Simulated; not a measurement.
## Ag

```
CELL_PARAMETERS angstrom
0.00000 2.05218 2.05218
2.05218 0.00000 2.05218
2.05218 2.05218 0.00000
ATOMIC_POSITIONS crystal
Ag 0.00000 0.00000 0.00000
```

The conventional cell has a = 4.104 Å, b = 4.104 Å, c = 4.104 Å, α = 90.00°, β = 90.00°, γ = 90.00°. Ag (atom 1) is surrounded by 12 Ag at 2.90 Å.

Structure from Materials Project entry mp-124 (possibly hypothetical), not relaxed further.

These are results of DFT, r2SCAN, all-electron LAPW, scalar-relativistic, not measurements.

The runs use a Γ-centred 14×14×14 k mesh, Fermi–Dirac smearing of 0.05 eV, basis error target 0.5 meV/atom, no spin polarisation.

| Item | Value |
| --- | --- |
| Band gap | none: with an odd electron count and no spin polarisation the bands can't all be full, a metal in this set-up (spin order or a larger cell could open a gap) |
| Density of states at the Fermi level (0.2 eV bin) | 0.27 states/eV per cell |
| Volume per atom | 116.6 bohr³ |
| Pressure at this cell | 0.06 GPa |

Time and hardware: the run behind this needed 6.6 s of wall time on one thread (processor not recorded). The command was `dft run input.yaml --threads 1 --pin off --max-ram 2048MiB --backend cpu --events-out ev --progress --plain --runs-dir out`. The program was a development build.
